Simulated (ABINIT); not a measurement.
# SnF4 (I4/mmm) in ABINIT: reference runs

How does SnF4 come out in PBE? The cell is run as given.

All numbers are computed with ABINIT 10.8.3 (patched build); they aren't measurements. Logs are shortened: lines on timing, memory, paths and dates and some standing lists are left out, and cuts for length are marked. The log counts tension as positive stress, the text compression.

## 1. The structure

It takes space group I4/mmm (No. 139, tetragonal). The conventional cell has a = 4.050 Å, b = 4.050 Å, c = 7.930 Å, α = 90.00°, β = 90.00°, γ = 90.00°. Around Sn (site symmetry 4/mmm) lie 6 F at 1.88 to 2.02 Å. F (site symmetry mmm) has 2 Sn at 2.02 Å as nearest neighbours. F (site symmetry 4mm) is surrounded by 1 Sn at 1.88 Å.

## 2. Single point, PBE

Contents of run.abi:

```
# Pseudopotentials
pp_dirpath "./"
pseudos "Sn.GGA_PBE-JTH.xml, F.GGA_PBE-JTH.xml"

# Structure
structure "poscar:POSCAR"
natom 5

# Plane-wave basis
ecut 625.861884 eV
pawecutdg 45.0
pawovlp 30

# k points
kptopt 1
ngkpt 9 9 9
nshiftk 1
shiftk 0.0 0.0 0.0

# Exchange and correlation
ixc 11

# Bands and occupations
nband 26
occopt 3
tsmear 0.05 eV

# SCF cycle
nstep 100
tolvrs 1.0e-9

# Output
iomode 3
prtwf 0
prtden 0
prteig 0
prtebands 0
enunit 2
```

Contents of POSCAR:

```
SnF4
1.0
   -2.0250000000      2.0250000000      3.9650000000
    2.0250000000     -2.0250000000      3.9650000000
    2.0250000000      2.0250000000     -3.9650000000
Sn F
1 4
Direct
    0.0000000000      0.0000000000      0.0000000000  Sn
    0.0000000000      0.5000000000      0.5000000000  F
    0.5000000000      0.0000000000      0.5000000000  F
    0.7630000000      0.7630000000      0.0000000000  F
    0.2370000000      0.2370000000      0.0000000000  F
```

Potentials or basis: JTH PAW PBE v2.0.

On the command line:

```console
$ abinit run.abi > log 2>&1
```

run.abo:

```text
.Version 10.8.3 of ABINIT
 Symmetries : space group I4/m m m (#139); Bravais tI (body-center tetrag.)
================================================================================
 Values of the parameters that define the memory need of the present run
     intxc =       0    ionmov =       0      iscf =      17    lmnmax =      18
     lnmax =       6     mgfft =      40  mpssoang =       3    mqgrid =    3001
     natom =       5  nloc_mem =       2    nspden =       1   nspinor =       1
    nsppol =       1      nsym =      16    n1xccc =       1    ntypat =       2
    occopt =       3   xclevel =       2
       mpw =        2344          nfft =       64000          nkpt =          75
 PAW method is used; the additional fine FFT grid is defined by:
   mgfftf=        60    nfftf =    216000
================================================================================
================================================================================

--------------------------------------------------------------------------------
------------- Echo of variables that govern the present computation ------------
--------------------------------------------------------------------------------
 -outvars: echo values of preprocessed input variables --------
            acell      1.0000000000E+00  1.0000000000E+00  1.0000000000E+00 Bohr
              amu      1.18710000E+02  1.89984032E+01
             ecut      2.30000000E+01 Hartree
           enunit           2
                       outvar_i_n : Printing only first  50 k-points.
              ixc          11
                       outvar_i_n : Printing only first  50 k-points.
         kptrlatt        9    0    0      0    9    0      0    0    9
          kptrlen      6.88805173E+01
            natom           5
            nband          26
            ngfft          40      40      40
          ngfftdg          60      60      60
             nkpt          75
            nstep         100
             nsym          16
           ntypat           2
                       prtocc : prtvol=0, do not print more k-points.
           occopt           3
        pawecutdg      4.50000000E+01 Hartree
          pawovlp      3.0000000000E+01
         pawxcdev           0
           prtden           0
        prtebands           0
           prteig           0
            prtwf           0
            rprim     -3.8266954050E+00  3.8266954050E+00  7.4927640892E+00
                       3.8266954050E+00 -3.8266954050E+00  7.4927640892E+00
                       3.8266954050E+00  3.8266954050E+00 -7.4927640892E+00
          spgroup         139
           tolvrs      1.00000000E-09
           tsmear      1.83746611E-03 Hartree
            typat      1  2  2  2  2
           useylm           1
                       outvars : Printing only first  50 k-points.
           xangst      0.0000000000E+00  0.0000000000E+00  0.0000000000E+00
                       2.0250000000E+00  5.0908634073E-18 -1.4900174669E-17
                       5.0908634073E-18  2.0250000000E+00 -1.4900174669E-17
                       3.1862054036E-17 -2.1802869639E-17  6.0505900000E+00
                       7.9503596053E-17 -7.6379052538E-17  1.8794100000E+00
            xcart      0.0000000000E+00  0.0000000000E+00  0.0000000000E+00
                       3.8266954050E+00  9.6203375842E-18 -2.8157249353E-17
                       9.6203375842E-18  3.8266954050E+00 -2.8157249353E-17
                       6.0210555936E-17 -4.1201452376E-17  1.1433958000E+01
                       1.5024002256E-16 -1.4433549105E-16  3.5515701783E+00
             xred      0.0000000000E+00  0.0000000000E+00  0.0000000000E+00
                      -2.2707636783E-18  5.0000000000E-01  5.0000000000E-01
                       5.0000000000E-01 -2.2707636783E-18  5.0000000000E-01
                       7.6300000000E-01  7.6300000000E-01  2.4837492338E-18
                       2.3700000000E-01  2.3700000000E-01  7.7149222597E-19
            znucl       50.00000    9.00000

================================================================================

 chkinp: Checking input parameters for consistency.

================================================================================
== DATASET  1 ==================================================================

--- !DatasetInfo
iteration_state: {dtset: 1, }
dimensions: {natom: 5, nkpt: 75, mband: 26, nsppol: 1, nspinor: 1, nspden: 1, mpw: 2344, }
cutoff_energies: {ecut:  23.0, pawecutdg:  45.0, }
electrons: {nelect:   4.20000000E+01, charge:   0.00000000E+00, occopt:   3.00000000E+00, tsmear:   1.83746611E-03, }
meta: {optdriver: 0, ionmov: 0, optcell: 0, iscf: 17, paral_kgb: 0, }
...

 Exchange-correlation functional for the present dataset will be:
  GGA: Perdew-Burke-Ernzerhof functional - ixc=11
  J.P.Perdew, K.Burke, M.Ernzerhof, PRL 77, 3865 (1996)

 Real(R)+Recip(G) space primitive vectors, cartesian coordinates (Bohr,Bohr^-1):
 R(1)= -3.8266954  3.8266954  7.4927641  G(1)=  0.0000000  0.1306610  0.0667310
 R(2)=  3.8266954 -3.8266954  7.4927641  G(2)=  0.1306610  0.0000000  0.0667310
 R(3)=  3.8266954  3.8266954 -7.4927641  G(3)=  0.1306610  0.1306610  0.0000000
 Unit cell volume ucvol=  4.3888409E+02 bohr^3
 Angles (23,13,12)=  1.31084689E+02  1.31084689E+02  7.16785604E+01 degrees

 Coarse grid specifications (used for wave-functions):
[... 80 lines left out ...]
- [ -2.2708E-18,   5.0000E-01,   5.0000E-01,  F]
- [  5.0000E-01,  -2.2708E-18,   5.0000E-01,  F]
- [  7.6300E-01,   7.6300E-01,   2.4837E-18,  F]
- [  2.3700E-01,   2.3700E-01,   7.7149E-19,  F]
cartesian_forces: # hartree/bohr
- [  7.09601932E-19,   3.62657237E-19,   3.46944695E-19, ]
- [  7.09601932E-19,   3.62657237E-19,   3.46944695E-19, ]
- [  7.09601932E-19,   3.62657237E-19,   3.46944695E-19, ]
- [ -1.27905922E-18,  -1.62600392E-18,  -1.06679636E-02, ]
- [ -8.49746572E-19,   5.38032209E-19,   1.06679636E-02, ]
force_length_stats: {min:   8.69152342E-19, max:   1.06679636E-02, mean:   4.26718545E-03, }
...

 Integrated electronic density in atomic spheres:
 ------------------------------------------------
 Atom  Sphere_radius  Integrated_density
    1        2.51086         12.24716994
    2        1.40289          5.70585862
    3        1.40289          5.70585862
    4        1.40289          5.67386695
    5        1.40289          5.67386695

================================================================================

 ----iterations are completed or convergence reached----

 Mean square residual over all n,k,spin=   71.448E-09; max=  77.309E-06
 reduced coordinates (array xred) for    5 atoms
       0.000000000000      0.000000000000      0.000000000000
      -0.000000000000      0.500000000000      0.500000000000
       0.500000000000     -0.000000000000      0.500000000000
       0.763000000000      0.763000000000      0.000000000000
       0.237000000000      0.237000000000      0.000000000000
 rms dE/dt=  5.0554E-02; max dE/dt=  7.9933E-02; dE/dt below (all hartree)
    1       0.000000000000      0.000000000000      0.000000000000
    2       0.000000000000      0.000000000000      0.000000000000
    3       0.000000000000      0.000000000000      0.000000000000
    4       0.079932534808      0.079932534808     -0.079932534808
    5      -0.079932534808     -0.079932534808      0.079932534808

 cartesian coordinates (angstrom) at end:
    1      0.00000000000000     0.00000000000000     0.00000000000000
    2      2.02500000000000     0.00000000000000    -0.00000000000000
    3      0.00000000000000     2.02500000000000    -0.00000000000000
    4      0.00000000000000    -0.00000000000000     6.05059000000000
    5      0.00000000000000    -0.00000000000000     1.87941000000000

 cartesian forces (hartree/bohr) at end:
    1      0.00000000000000     0.00000000000000     0.00000000000000
    2      0.00000000000000     0.00000000000000     0.00000000000000
    3      0.00000000000000     0.00000000000000     0.00000000000000
    4     -0.00000000000000    -0.00000000000000    -0.01066796363214
    5     -0.00000000000000     0.00000000000000     0.01066796363214
 frms,max,avg= 3.8953895E-03 1.0667964E-02   0.000E+00  0.000E+00  0.000E+00 h/b

 cartesian forces (eV/Angstrom) at end:
    1      0.00000000000000     0.00000000000000     0.00000000000000
    2      0.00000000000000     0.00000000000000     0.00000000000000
    3      0.00000000000000     0.00000000000000     0.00000000000000
    4     -0.00000000000000    -0.00000000000000    -0.54856874609897
    5     -0.00000000000000     0.00000000000000     0.54856874609897
 frms,max,avg= 2.0030898E-01 5.4856875E-01   0.000E+00  0.000E+00  0.000E+00 e/A
 length scales=  1.000000000000  1.000000000000  1.000000000000 bohr
              =  0.529177210544  0.529177210544  0.529177210544 angstroms
 Fermi (or HOMO) energy (hartree) =   0.07093   Average Vxc (hartree)=  -0.35248
 Eigenvalues (hartree) for nkpt=  75  k points:
 kpt#   1, nband= 26, wtk=  0.00137, kpt=  0.0000  0.0000  0.0000 (reduced coord)
  -0.83963   -0.83579   -0.81065   -0.75131   -0.72159   -0.71608   -0.71608   -0.67129
  -0.64921   -0.21479   -0.21479   -0.15936   -0.13004   -0.09634   -0.09634   -0.09436
  -0.06407   -0.06284   -0.06284   -0.02756   -0.02756    0.11121    0.41492    0.45449
   0.45449    0.50235
      occupation numbers for kpt#   1
   2.00000    2.00000    2.00000    2.00000    2.00000    2.00000    2.00000    2.00000
   2.00000    2.00000    2.00000    2.00000    2.00000    2.00000    2.00000    2.00000
   2.00000    2.00000    2.00000    2.00000    2.00000    0.00000    0.00000    0.00000
   0.00000    0.00000
 prteigrs : prtvol=0 or 1, do not print more k-points.

 Fermi (or HOMO) energy (eV) =   1.93019   Average Vxc (eV)=  -9.59148
 Eigenvalues (   eV  ) for nkpt=  75  k points:
 kpt#   1, nband= 26, wtk=  0.00137, kpt=  0.0000  0.0000  0.0000 (reduced coord)
 -22.84747  -22.74312  -22.05884  -20.44423  -19.63558  -19.48541  -19.48541  -18.26670
 -17.66597   -5.84485   -5.84485   -4.33629   -3.53862   -2.62167   -2.62167   -2.56766
  -1.74348   -1.71005   -1.71005   -0.74989   -0.74989    3.02628   11.29055   12.36730
  12.36730   13.66972
 prteigrs : prtvol=0 or 1, do not print more k-points.

--- !EnergyTerms
iteration_state     : {dtset: 1, }
comment             : Components of total free energy in Hartree
kinetic             :  5.03378438516373E+01
hartree             :  5.98381428683503E+01
xc                  : -2.03264300179655E+01
Ewald energy        : -1.08382639073243E+02
psp_core            :  4.64915384580163E+00
local_psp           : -1.71757095186367E+02
PAW spherical_terms :  1.82691704250202E+01
internal            : -1.67371853286766E+02
'-kT*entropy'       : -3.70979160734607E-14
total_energy        : -1.67371853286766E+02
total_energy_eV     : -4.55442014649185E+03
...

--- !EnergyTermsDC
iteration_state     : {dtset: 1, }
comment             : '"Double-counting" decomposition of free energy'
band_energy         : -1.59012503263347E+01
Ewald energy        : -1.08382639073243E+02
psp_core            :  4.64915384580163E+00
xc_dc               : -5.81259886752525E+01
PAW spherical_terms :  1.03888621252237E+01
internal            : -1.67371862103804E+02
'-kT*entropy'       : -3.70979160734607E-14
total_energy_dc     : -1.67371862103804E+02
total_energy_dc_eV  : -4.55442038641569E+03
...

--- !EnergyTermsWithPAWCore
iteration_state     : {dtset: 1, }
comment             : 'Components of total free energy, including PAW core contributions'
Total energy        : -6.57700689101661E+03
Total energy DC     : -6.57700689983365E+03
Total energy (eV)   : -1.78969474853932E+05
Total energy DC (eV): -1.78969475093856E+05
...

 Cartesian components of stress tensor (hartree/bohr^3)
  sigma(1 1)= -2.53294591E-04  sigma(3 2)=  0.00000000E+00
  sigma(2 2)= -2.53294591E-04  sigma(3 1)=  0.00000000E+00
  sigma(3 3)= -2.49126383E-04  sigma(2 1)=  0.00000000E+00

-Cartesian components of stress tensor (GPa)         [Pressure=  7.4113E+00 GPa]
- sigma(1 1)= -7.45218416E+00  sigma(3 2)=  0.00000000E+00
- sigma(2 2)= -7.45218416E+00  sigma(3 1)=  0.00000000E+00
- sigma(3 3)= -7.32955123E+00  sigma(2 1)=  0.00000000E+00

== END DATASET(S) ==============================================================
================================================================================

 -outvars: echo values of variables after computation  --------
            acell      1.0000000000E+00  1.0000000000E+00  1.0000000000E+00 Bohr
           etotal     -1.6737186210E+02
            fcart      7.0960193177E-19  3.6265723658E-19  3.4694469520E-19
                       7.0960193177E-19  3.6265723658E-19  3.4694469520E-19
                       7.0960193177E-19  3.6265723658E-19  3.4694469520E-19
                      -1.2790592238E-18 -1.6260039190E-18 -1.0667963632E-02
                      -8.4974657155E-19  5.3803220923E-19  1.0667963632E-02
            rprim     -3.8266954050E+00  3.8266954050E+00  7.4927640892E+00
                       3.8266954050E+00 -3.8266954050E+00  7.4927640892E+00
                       3.8266954050E+00  3.8266954050E+00 -7.4927640892E+00
           strten     -2.5329459111E-04 -2.5329459111E-04 -2.4912638262E-04
                       0.0000000000E+00  0.0000000000E+00  0.0000000000E+00
           xangst      0.0000000000E+00  0.0000000000E+00  0.0000000000E+00
                       2.0250000000E+00  5.0908634073E-18 -1.4900174669E-17
                       5.0908634073E-18  2.0250000000E+00 -1.4900174669E-17
                       3.1862054036E-17 -2.1802869639E-17  6.0505900000E+00
                       7.9503596053E-17 -7.6379052538E-17  1.8794100000E+00
             xred      0.0000000000E+00  0.0000000000E+00  0.0000000000E+00
                      -2.2707636783E-18  5.0000000000E-01  5.0000000000E-01
                       5.0000000000E-01 -2.2707636783E-18  5.0000000000E-01
                       7.6300000000E-01  7.6300000000E-01  2.4837492338E-18
                       2.3700000000E-01  2.3700000000E-01  7.7149222597E-19
 Calculation completed.
```

Run time: 3.8 min. Hardware: 1 thread of Arm Neoverse V1, shared host; peak memory 0.26 GiB.

What came out:

```
Free energy            : -4554.4204 eV
Pressure               : 7.4 GPa
Largest force          : 0.549 eV/Å
Band gap on the k mesh : 3.54 eV, indirect (least direct gap 3.78 eV)
```

Forces in eV/Å, atoms in the order of the input:
```
Sn   0.000  0.000  0.000
F    0.000  0.000  0.000
F    0.000  0.000  0.000
F    0.000  0.000 -0.549
F    0.000  0.000  0.549
```

Levels at points of the mesh, in eV from the valence-band top:
```csv
k point,band 18,band 19,band 20,band 21,band 22,band 23,band 24,band 25
"(0.00, 0.00, 0.00)",-1.19,-1.19,-0.23,-0.23,3.54,11.81,12.88,12.88
```

Caveat: spin-orbit coupling is left out, which moves the levels of the heavy elements; an odd mesh through Γ misses points on the zone boundary, where band edges often lie; the atomic spheres overlap.

## 3. Single point, PBE

Contents of run.py:

```python
import json, os
import numpy as np
from ase.units import GPa
from ase.calculators.abinit import Abinit, AbinitProfile
from ase.io import read

atoms = read('SnF4.xyz')

profile = AbinitProfile(command='abinit', pp_paths=[os.path.abspath('pseudos')])
params = dict(
    pps='pawxml', xc='PBE',
    ecut=625.8619,
    pawecutdg=1224.5124,
    pawovlp=30,
    kptopt=1,
    ngkpt=[9, 9, 9],
    nshiftk=1,
    shiftk=[0.0, 0.0, 0.0],
    ixc=11,
    nband=26,
    occopt=3,
    tsmear=0.05,
    nstep=100,
    tolvrs=1e-09,
    prtwf=0,
    prtden=0,
)

atoms.calc = Abinit(profile=profile, directory='run', **params)
energy = atoms.get_potential_energy()
forces = atoms.get_forces()
stress = atoms.get_stress()
print(f'energy {energy:.6f} eV')
print('forces (eV/A)')
print(np.round(forces, 5))
print('stress (GPa, Voigt, tension positive)', np.round(stress / GPa, 4))
json.dump(dict(energy=energy, forces=forces.tolist(), stress=stress.tolist(), cell=atoms.cell.tolist(), frac=atoms.get_scaled_positions(wrap=False).tolist()), open('results.json', 'w'))
```

Contents of SnF4.xyz:

```xyz
5
Lattice="-2.0250000000 2.0250000000 3.9650000000 2.0250000000 -2.0250000000 3.9650000000 2.0250000000 2.0250000000 -3.9650000000" Properties=species:S:1:pos:R:3 pbc="T T T"
Sn     0.0000000000      0.0000000000      0.0000000000
F      2.0250000000      0.0000000000      0.0000000000
F      0.0000000000      2.0250000000      0.0000000000
F      0.0000000000      0.0000000000      6.0505900000
F      0.0000000000      0.0000000000      1.8794100000
```

Potentials or basis: JTH PAW PBE v2.0.

On the command line:

```console
$ python run.py
```

Run time: 3.9 min. Hardware: 1 thread of Arm Neoverse V1, shared host; peak memory 0.26 GiB.

Results (log left out):

```
Free energy            : -4554.4204 eV
Pressure               : 7.4 GPa
Largest force          : 0.549 eV/Å
Band gap on the k mesh : 3.54 eV, indirect (least direct gap 3.78 eV)
```

Forces in eV/Å, atoms in the order of the input:
```
Sn   0.000  0.000  0.000
F    0.000  0.000  0.000
F    0.000  0.000  0.000
F    0.000  0.000 -0.549
F    0.000  0.000  0.549
```

Stress tensor (GPa, compression positive):
```
7.45 0.00 0.00
0.00 7.45 0.00
0.00 0.00 7.33
```

Levels at points of the mesh, in eV from the valence-band top:
```tsv
k point	band 17	band 18	band 19	band 20	band 21	band 22	band 23	band 24	band 25	band 26
(0.00, 0.00, 0.00)	-1.23	-1.19	-1.19	-0.23	-0.23	3.54	11.81	12.88	12.88	14.19
```

Caveat: spin-orbit coupling is left out, which moves the levels of the heavy elements; an odd mesh through Γ misses points on the zone boundary, where band edges often lie; the atomic spheres overlap.
